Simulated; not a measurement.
Input and command of a calculation (plane waves; scalar-relativistic PAW potentials unless the input names others):

```yaml
crystal:
  lattice:
    - [1.1326306695, -1.9617738657, 3.5608738293]
    - [1.1326306695, -1.9617738657, -3.5608738293]
    - [2.2652613389, 3.9235477314, 0.0]
  atoms:
    - { symbol: Be, position: [0.7083333333, 0.9583333333, 0.1666666667] }
    - { symbol: Be, position: [0.2083333333, 0.4583333333, 0.1666666667] }
    - { symbol: Be, position: [0.7083333333, 0.9583333333, 0.6666666667] }
    - { symbol: Be, position: [0.2083333333, 0.4583333333, 0.6666666667] }
    - { symbol: Be, position: [0.7916666667, 0.5416666667, 0.3333333333] }
    - { symbol: Be, position: [0.2916666667, 0.0416666667, 0.3333333333] }
    - { symbol: Be, position: [0.7916666667, 0.5416666667, 0.8333333333] }
    - { symbol: Be, position: [0.2916666667, 0.0416666667, 0.8333333333] }
    - { symbol: F, position: [0.0, 0.0, 0.0] }
basis:
  ecutwfc: 420
  xc_grid: 2
kpoints:
  mp_grid: { grid: [8, 8, 8], shift: [0.5, 0.5, 0.5] }
hamiltonian:
  xc: pbe
scf:
  occupations: { method: gaussian, width: 0.1 }
  max_iter: 1
output:
  forces: true
  eigenvalues: true
relax:
  adjacent_minimum: "off"
  f_tol: 0.025
  max_steps: 45
```

```bash
dft run input.yaml --threads 4 --pin off --max-ram 8192MiB --backend cpu --events-out ev --progress --plain --runs-dir out
```

Abridged log:
```
Basis set: ecut = 420 eV, 1217 PW (Γ), exchange–correlation on 60×60×64 points (8 copies of the dense FFT grid, shifted against one another)
Bands: 21, of which v1, the nominal top of the filled ones, is band 12 counted from 1 (11 counted from 0)
Symmetry: 4 space group operations
k-points: 148 of 512
SCF iter   1: F=—  HF=-1543.740681 eV  |F-HF|=—  |Δ(HF+E_count)|=         —  Δρ=7.68e-3  dr2=4.23e-2  ethr=1.77e-3  ⟨swp⟩=4.6  Hψ=33486  notcnv=0
```

Question: Find the fault.

Answer: The fault is too few SCF iterations (scf.max_iter: not typed → 1, the first being the value of the sound run). Setting it back cures it. The log, from which this was withheld above, says: «Error: did not converge after 1 iterations: dr2 = 4.23e-2 (threshold 1.56e-5), under the density mixer `msr1`, which `scf.mixing.algorithm: auto` chose by the deck's other keys (type `scf.mixing.algorithm: msr1` to keep it); raise `scf.max_iter`, which need not help a stalled SCF, or adjust the mixing (`scf.mixing`) or, under a smearing, its width (`scf.occupations.width` …» The run stopped without converging. A reference run from the same start on usual settings converged, and the end of its own relaxation has largest force 0.019 eV/Å, no gap on the mesh.

Time: 1.1 s on 4 threads of Intel(R) Xeon(R) Platinum 8488C (Sapphire Rapids), with other jobs on the host, peak memory 0.5 GiB.